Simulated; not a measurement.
## Structures of Li$_{2}$Se: which is lowest?

Plane-wave DFT with scalar-relativistic PAW potentials, cutoff 420 eV, Γ-centred meshes chosen by cell and gap, Gaussian smearing with energies taken to zero width. Every cell was relaxed (cell and atoms) in a run of its own, within the symmetry of its start. Functional: PBE.

Relaxed structures (starts from databases or built by putting these elements on another compound's sites):
A. F-43m, 3 atoms in the computed cell, a = 5.859 Å; sites (symmetry × multiplicity) Li -43m × 4 + -43m × 4, Se -43m × 4; start: built
B. Fm-3m, 3 atoms in the computed cell, a = 6.006 Å; sites (symmetry × multiplicity) Li -43m × 8, Se m-3m × 4; start: database

Q: Rank them by energy. Could pressure change the order?

A:
| structure | group | E − E(lowest) (meV/atom) | V (Å³/atom) | gap on mesh (eV) |
| --- | --- | --- | --- | --- |
| B | Fm-3m | 0.0 | 18.06 | 2.98 |
| A | F-43m | 203 | 16.76 | 3.22 |

B is lowest, 203 meV/atom under A. A is denser by 1.30 Å³/atom, so pressure favours it: ΔE/ΔV, with ΔE in eV and 1 eV/Å³ = 160.2 GPa, gives about 25 GPa for equal enthalpy if both cells were rigid; at such pressures compression changes ΔV much, so this is a scale only. Other structures may lie lower than all of these, and vibrations aren't counted.

Of two timed runs behind this (PBE cell relaxation; inputs of 3 atoms), the shorter took 2 s of wall time and the longer 6.8 s, on 1 to 4 threads of Arm Neoverse V1 (where recorded). Some hosts were shared with other jobs. The program was a development build.
